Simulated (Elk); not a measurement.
**Deforming BeS**

```
Be S
1.0
     0.00000    2.43515    2.43515
     2.43515    0.00000    2.43515
     2.43515    2.43515    0.00000
Be S
1 1
Direct
  0.00000 0.00000 0.00000
  0.25000 0.25000 0.25000
```

Atom numbers follow the list: Be1, S2.

The conventional cell has a = 4.870 Å, b = 4.870 Å, c = 4.870 Å, α = 90.00°, β = 90.00°, γ = 90.00°. Be (atom 1) is surrounded by 4 S at 2.11 Å. S (atom 2) is surrounded by 4 Be at 2.11 Å.

The cell is the one relaxed in the Materials Project (mp-422), not relaxed further here; entries there can be hypothetical.

Level of theory: DFT, PBE, all-electron APW+lo, Dirac cores, scalar-relativistic bands in Elk 11.2.3 with local patches.

Sampling and basis: a Γ-centred 10×10×10 k mesh, Fermi–Dirac smearing of 0.0136 eV, R·Kmax = 8 on the mean sphere radius, lmax = 10, no spin polarisation; local orbitals for empty d or f shells were added to the species files; no run of a second program bears this one out, and levels, gaps and moments can depend on Elk's basis and start.

Semilocal functionals give too small gaps.

x, y and z are the Cartesian axes of the cell as listed; fractional coordinates follow a strain, and an engineering shear is twice the off-diagonal strain component.

Vzz stands for the principal value of largest size of the field-gradient tensor, whatever its axis.

(1) One change gave: Vzz in 10²¹ V/m²: Be1 0 → -0.04 (η = 0.00), S2 0 → -0.42 (η = 0.00); gap on the k mesh 3.14 → 3.10 eV. Which change was it?
A. equal xy, yz and zx engineering shear strains of +3 %
B. equal xy, yz and zx engineering shear strains of -3 %
C. equal xy, yz and zx engineering shear strains of -2 %
D. equal xy, yz and zx engineering shear strains of +2 %
E. equal xy, yz and zx engineering shear strains of -1 %

Results:

(1) E. For equal xy, yz and zx engineering shear strains of -3 %: Vzz in 10²¹ V/m²: Be1 0 → -0.12 (η = 0.00), S2 0 → -1.29 (η = 0.00); gap on the k mesh 3.14 → 3.03 eV. For equal xy, yz and zx engineering shear strains of +2 %: Vzz in 10²¹ V/m²: Be1 0 → 0.08 (η = 0.00), S2 0 → 0.81 (η = 0.00); gap on the k mesh 3.14 → 3.09 eV. For equal xy, yz and zx engineering shear strains of -2 %: Vzz in 10²¹ V/m²: Be1 0 → -0.08 (η = 0.00), S2 0 → -0.85 (η = 0.00); gap on the k mesh 3.14 → 3.06 eV. For equal xy, yz and zx engineering shear strains of +3 %: Vzz in 10²¹ V/m²: Be1 0 → 0.12 (η = 0.00), S2 0 → 1.20 (η = 0.00); gap on the k mesh 3.14 → 3.05 eV.

Timing: 6 timed runs behind this (inputs of 2 atoms) took 2.4 to 6 min of wall time each (median 5.8 min), on one thread of Arm Neoverse N1. Launch command: `OMP_NUM_THREADS=1 elk`. The hosts were shared, so the times are rough.
